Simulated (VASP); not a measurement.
A run of VASP 6.6.1 is set up as follows.

File INCAR:

```
SYSTEM = BaO2
ALGO = Normal
EDIFF = 1E-6
ENCUT = 520
GGA = PE
ISIF = 2
ISMEAR = 0
LASPH = .TRUE.
LCHARG = .FALSE.
LREAL = .FALSE.
LWAVE = .FALSE.
NBANDS = 18
NELM = 100
PREC = Accurate
SIGMA = 0.1
```

File KPOINTS:

```
k-points
0
G
  6 6 6
  0 0 0
```

The input POSCAR:

```
BaO2
1.0
   -1.9190074200      1.9190074200      3.4490995400
    1.9190074200     -1.9190074200      3.4490995400
    1.9190074200      1.9190074200     -3.4490995400
Ba O
1 2
Direct
    0.0000000000      0.0000000000      0.0000000000
    0.3916642400      0.3916642400      0.0000000000
    0.6083357900      0.6083357900      0.0000000000
```

Potentials or basis: VASP PAW PBE potentials, release 64 (Ba_sv, O).

The run is started by

```sh
$ cat potpaw_PBE.64/Ba_sv/POTCAR potpaw_PBE.64/O/POTCAR > POTCAR
$ mpirun -np 1 vasp_std > vasp.out
```

(1) What does it give for the pressure?

(2) Predict the largest force.

(3) Predict the band gap on the k mesh.

## Answers

(1) 1.9 GPa.

(2) 0.118 eV/Å.

(3) 2.22 eV, direct.

Caveat: spin-orbit coupling is left out, which moves the levels of the heavy elements.

Run time: the PBE single point behind this (3 atoms in its input) took 26 s (wall time) on one MPI rank of Intel Xeon Platinum 8488C (Sapphire Rapids). The host was shared with other jobs.
